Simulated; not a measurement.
## Polymorphs of BiAu2

These are results of an electronic-structure code, DFT PBE, scalar-relativistic, plane waves, PAW, not measurements. Settings: cutoff 420 eV, Γ-centred meshes spaced at most about 0.3 Å⁻¹, and about 0.25 Å⁻¹ or finer for metals (2π included), Gaussian smearing. No spin polarisation.

The zero of energy is the elements' standard structures at the same level; no fitted shifts are applied.

Temperature and zero-point effects are left out. Only the structures computed here compete, so a lower one can exist. The k mesh leaves some 4 meV/atom of noise in the energy of each metallic cell. These runs have no spin–orbit coupling, which can matter for Au and Bi.

Invented guesses and database cells were relaxed alike, and ends that match in structure were merged. ΔE counts from the first row. Coordination counts all near atoms (those within 1.25 times the shortest distance at each site; a plus sign parts nearer from farther groups; a slash parts the counts of unlike sites). The ends were matched against large subsets of the Crystallography Open Database and the Materials Project, so a missing match doesn't prove that a structure is unreported.

| # | reached from | type and space group | atoms | Å³/atom | coordination | ΔE (meV/atom) | gap on mesh (eV) | in databases |
| --- | --- | --- | --- | --- | --- | --- | --- | --- |
| 1 | a cell as deposited in COD | cubic Laves (C15), Fd-3m (No. 227) | 6 | 22.0 | Bi 16, Au 6+6 | 0 | 0.00 | COD |
| 2 | cadmium chloride type (R-3m) | cadmium chloride, R-3m (No. 166) | 3 | 24.5 | Bi 6+2, Au 6 | 114 | 0.00 | no match |
| 3 | Li2Pt type (P6/mmm) | P6/mmm (No. 191) | 3 | 22.9 | Bi 14, Au 3+6 | 114 | 0.00 | no match |
| 4 | fluorite type (Fm-3m) | fluorite, Fm-3m (No. 225) | 3 | 26.0 | Bi 8, Au 4+6 | 169 | 0.00 | no match |
| 5 | random cell | P6/mmm (No. 191) | 9 | 46.0 | Bi 4, Au 2/3/6+14 | 910 | 0.00 | no match |

The lowest: Space group Fd-3m (No. 227), cubic, a = 8.084 Å. Bi has 12 Au at 3.35 Å and 4 Bi at 3.50 Å; around Au lie 6 Au at 2.86 Å and 6 Bi at 3.35 Å. Its energy over the elements is −0.06 eV/atom. It is a structure that the Crystallography Open Database (COD) lists.

```
Bi Au
1.0
     0.00000    4.04209    4.04209
     4.04209    0.00000    4.04209
     4.04209    4.04209    0.00000
Bi Au
2 4
Cartesian
  0.0000 0.0000 0.0000
  2.0210 2.0210 2.0210
  3.0316 3.0316 5.0526
  3.0316 5.0526 3.0316
  5.0526 5.0526 5.0526
  5.0526 3.0316 3.0316
```

The second: Space group R-3m (No. 166), trigonal, a = 3.913 Å, c = 16.622 Å. Bi is surrounded by 6 Au at 2.96 Å; Au is surrounded by 3 Au at 2.84 Å and 3 Bi at 2.96 Å. Counting all near atoms, the first has Bi 16, Au 6+6 and the second has Bi 6+2, Au 6. Cells relaxed within their symmetry can be saddle points.

```
Bi Au
1.0
     1.95633    1.12949    5.54058
    -1.95633    1.12949    5.54058
     0.00000   -2.25897    5.54058
Bi Au
1 2
Direct
  0.00000 0.00000 0.00000
  0.78172 0.78172 0.78172
  0.21829 0.21829 0.21829
```

Some types were kept out of the candidates beforehand, so the set may lack a known form.
